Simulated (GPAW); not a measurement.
TiSi:

```
Ti Si
1.0
     3.79895    0.00000    0.00000
     0.00000    1.80670    2.13948
     0.00000   -1.80670    2.13948
Ti Si
1 1
Direct
  0.00000 0.04484 0.04484
  0.50000 0.55666 0.55666
```

The cell comes from a database or a generator and needn't be the stable form of this composition.

```yaml
Program: GPAW 26.7.0
Task: relaxation of cell and atoms
Functional: PBEsol
Dispersion: D3
Potentials_or_basis: PAW data sets generated in the run's folder for this functional
Cutoff: 600 eV
Basis: pw
k_mesh: 6 × 8 × 8
Occupations: fermi-dirac, width 0.05 eV
Spin: no spin polarisation
```

At the start: pressure -8.3 GPa; volume 14.68 Å³/atom.

Task: How do energy, volume and symmetry change on relaxing?

Result: Over 9 steps the energy falls by 33.6 meV/atom and the volume is 13.65 Å³/atom (-7.0 %); space group Cmmm (No. 65, to 0.05 Å).

The path:
| step | energy change (eV) | largest force (eV/Å) | pressure (GPa) | volume (Å³) |
| --- | --- | --- | --- | --- |
| 1 | 0.0000 | 0.0264 | -8.28 | 29.37 |
| 2 | -0.0211 | 0.0289 | -6.33 | 28.89 |
| 3 | -0.0493 | 0.0455 | 0.83 | 27.39 |
| 4 | -0.0516 | 0.0465 | 0.66 | 27.41 |
| 5 | -0.0661 | 0.0444 | 0.24 | 27.28 |
| 6 | -0.0667 | 0.0394 | 0.01 | 27.29 |
| 7 | -0.0667 | 0.0371 | -0.02 | 27.30 |
| 8 | -0.0672 | 0.0091 | -0.14 | 27.31 |
| 9 | -0.0671 | 0.0010 | -0.07 | 27.31 |

Final structure:
```yaml
crystal:
  lattice:
    - [3.80236, 0.00000, 0.00000]
    - [0.00000, 1.79594, 1.99944]
    - [0.00000, -1.79594, 1.99944]
  atoms:
    - { symbol: Ti, position: [0.00000, 0.05068, 0.05068] }
    - { symbol: Si, position: [0.50000, 0.55082, 0.55082] }
```

Caveat: the real-space grid changes only in steps as the cell moves; pairwise dispersion overbinds metals, which lowers pressure and volume.

The PBEsol+D3 cell relaxation behind this (2 atoms in its input) took 3.4 min (wall time) on one thread of Arm Neoverse V1. The host was shared with other jobs, which can slow a run.
